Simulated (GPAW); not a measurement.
Runs of GPAW 26.7.0 on Sb. It takes space group R-3m (No. 166, trigonal). Conventional cell: a = 4.308 Å, b = 4.308 Å, c = 11.274 Å, α = 90.00°, β = 90.00°, γ = 120.00°. Sb (site symmetry 3m) is surrounded by 3 Sb at 2.91 Å. 

```tsv
task	level	potentials or basis	spin	cell	cutoff (eV)	band path	band points	optimizer	fmax	max steps	grid spacing	gap on the mesh (eV)	pressure (GPa)	largest force (eV/Å)
band structure	PBE	GPAW PAW data sets (gpaw-data 1.2.1), lcao:dzp	off	as given	-	GLB1,BZGX,QFP1Z,LP	60	-	-	-	0.2 Å	-	-	0.08
relaxation of cell and atoms	RPBE+D3(BJ)	the program's PAW data sets (release 1.2.1) made for this functional, pw	off	relaxed	600	-	-	LBFGS	0.01 eV/Å	60	-	none	0.0	-
band structure	SOGGA	PAW data sets generated in the run's folder for this functional, pw	SOC, no magnetisation	as given	600	GLB1,BZGX,QFP1Z,LP	60	-	-	-	-	0.27	(a)	0.04
band structure	MS2	GPAW PAW data sets (gpaw-data 1.2.1), pw	SOC, no magnetisation	as given	600	GLB1,BZGX,QFP1Z,LP	100	-	-	-	-	0.27	(b)	0.01
relaxation of cell and atoms	PBEsol+D4	PAW data sets generated in the run's folder for this functional, pw	off	relaxed to 1 GPa	600	-	-	BFGS	0.02 eV/Å	100	-	0.34	0.9	0.01
```

Alike in all rows: k mesh 5 × 5 × 5; smearing fermi-dirac 0.05 eV.

Problem. Estimate the missing entries.

Solution. (a) -0.4; (b) -0.7.

Caveats: spin-orbit coupling is left out, which moves the levels of the heavy elements (some runs); the real-space grid changes only in steps as the cell moves (some runs); spin-orbit coupling was added after a scalar SCF, so levels and gaps hold it while energy, forces, pressure and moments don't (some runs); this program's spin-orbit splittings come out too wide for heavy elements (some runs); the mesh misses the band edges, which the band path finds closer together (some runs); the real-space grid adds noise to forces (some runs); the basis of atomic orbitals isn't converged, which shifts pressures, moduli and gaps (some runs).

A k mesh can miss the band edges, and rows without SOC leave out spin-orbit coupling on Sb.

A gap of «none» marks a metal or a gap under the smearing width.

Wall time of the runs with 2 atoms in the input: PBE band structure, 17 s; SOGGA band structure, 83 s; PBEsol+D4 cell relaxation, 2.1 min; RPBE+D3(BJ) cell relaxation, 3.4 min; MS2 band structure, 7.1 min. They ran on one thread of Arm Neoverse V1. The times give a sense of scale, and aren't a controlled comparison. The hosts were shared with other jobs.
